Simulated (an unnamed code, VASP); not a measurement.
# One calculation of FePt3 (Isoferroplatinum), two programs

File INCAR:

```
ALGO = Fast
EDIFF = 1E-7
ENCUT = 520
GGA = PE
ISIF = 2
ISMEAR = -1
ISPIN = 2
LASPH = True
LCHARG = False
LMAXMIX = 4
LORBIT = 11
LREAL = False
LWAVE = False
MAGMOM = 0 0 0 4.5
NELM = 150
PREC = Accurate
SIGMA = 0.05
```

KPOINTS

```
k-points
0
Gamma
  7 7 7
```

The input POSCAR:

```
FePt3
1.0
    3.8640000000      0.0000000000      0.0000000000
    0.0000000000      3.8640000000      0.0000000000
    0.0000000000      0.0000000000      3.8640000000
Pt Fe
3 1
Direct
    0.5000000000      0.5000000000      0.0000000000
    0.5000000000      0.0000000000      0.5000000000
    0.0000000000      0.5000000000      0.5000000000
    0.0000000000      0.0000000000      0.0000000000
```

input.yaml

```yaml
crystal:
  lattice:
    - [3.864, 0.0, 0.0]
    - [0.0, 3.864, 0.0]
    - [0.0, 0.0, 3.864]
  atoms:
    - { symbol: Pt, position: [0.5, 0.5, 0.0] }
    - { symbol: Pt, position: [0.5, 0.0, 0.5] }
    - { symbol: Pt, position: [0.0, 0.5, 0.5] }
    - { symbol: Fe, position: [0.0, 0.0, 0.0], spin: 3.0 }
hamiltonian:
  xc: pbe
  pseudopotentials: { kind: paw }
magnetization:
  spin_polarized: true
kpoints:
  mp_grid: { grid: [7, 7, 7] }
scf:
  occupations: { method: fermi_dirac, width: 0.05 }
output:
  forces: true
  stress: true
  eigenvalues: true
```

Alike in both runs: task single point; functional PBE; k mesh 7 × 7 × 7; occupations fermi-dirac, width 0.05 eV; collinear spin, ferromagnetic start.

|  | VASP | unnamed code |
| --- | --- | --- |
| version | VASP 6.6.1 | unnamed code |
| potentials or method | VASP PAW PBE potentials, release 64 (Pt, Fe) | unnamed-code PAW |
| plane-wave cutoff (eV) | 520 | 420 |
| valence electrons in the cell | 38 | 70 |

```tsv
	VASP	unnamed code	unnamed code less VASP
gap on the k mesh at the Fermi level (eV)	none	none	-
pressure (GPa)	8.7	9.4	+0.64
net moment per atom (μB)	1.06	1.08	+0.013
size of the moment on the site where the two differ most (μB)	3.19	3.24	+0.053
```

Site moments also hang on the region over which each program counts them. A gap of «none» marks a metal or a gap that the smearing closes. The two sets of potentials don't hold the same shells in valence.

The runs have no spin-orbit coupling, so splittings on Pt are missing.

Cost of the runs:

|  | VASP | unnamed code |
| --- | --- | --- |
| wall time | not given | 14 s |
| run on | 1 core | 1 thread |
| processor | Intel Xeon Platinum 8175M (Skylake/Cascade Lake) | Intel Xeon at 2.3 GHz |
| launch command | `mpirun -np 1 vasp_std > vasp.out` | `dft run input.yaml --threads 1 --pin off --max-ram 3584MiB --backend cpu --events-out ev --progress --plain --runs-dir out` |

Each run was timed once on a shared host, so it is rough. A time includes anything else that the run computed. The unnamed code was a development build.
